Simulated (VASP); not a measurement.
The system is GaP.

```
Ga P
1.0
     3.84172    0.00000    0.00000
    -1.92086    3.32703    0.00000
     0.00000    0.00000    6.33293
Ga P
2 2
Cartesian
  0.0000 2.2180 0.0003
  1.9209 1.1090 3.1668
  0.0000 2.2180 2.3682
  1.9209 1.1090 5.5346
```

Measurements of this composition are mostly on another form, of space group No. 216.

```yaml
Program: VASP 6.6.1
Task: relaxation of cell and atoms
Functional: LAK
Potentials_or_basis: VASP PAW PBE potentials, release 64 (Ga_d, P)
Cutoff: 600 eV
k_mesh: 8 × 8 × 4
Occupations: fermi-dirac, width 0.05 eV
Spin: no spin polarisation
```

At the start: pressure 3.6 GPa; volume 20.24 Å³/atom.

Where does the relaxation end?

Over 6 steps the energy falls by 7.5 meV/atom and the volume is 20.98 Å³/atom (+3.7 %); space group P6_3mc (No. 186, to 0.05 Å).

The path:
```
step  energy change (eV)  largest force (eV/Å)  pressure (GPa)  volume (Å³)
   1              0.0000                0.0124            3.60        80.94
   2             -0.0094                0.0085           -2.23        86.39
   3             -0.0298                0.0353            0.22        83.75
   4             -0.0297                0.0358           -0.02        83.97
   5             -0.0298                0.0357            0.06        83.91
   6             -0.0299                0.0013            0.03        83.92
```

Final structure:
```yaml
crystal:
  lattice:
    - [3.88778, 0.00000, 0.00000]
    - [-1.94389, 3.36692, 0.00000]
    - [0.00000, 0.00000, 6.41139]
  atoms:
    - { symbol: Ga, position: [0.33333, 0.66667, 0.99986] }
    - { symbol: Ga, position: [0.66667, 0.33333, 0.49986] }
    - { symbol: P, position: [0.33333, 0.66667, 0.37414] }
    - { symbol: P, position: [0.66667, 0.33333, 0.87414] }
```

Caveat: the PAW data sets were made with another functional, which shifts forces and pressure a little.

The LAK cell relaxation behind this (4 atoms in its input) took 13 min on one MPI rank of Intel Xeon Platinum 8488C (Sapphire Rapids). The command was `mpirun -np 1 vasp_std > vasp.out`. The host was shared with other jobs, which can slow a run.
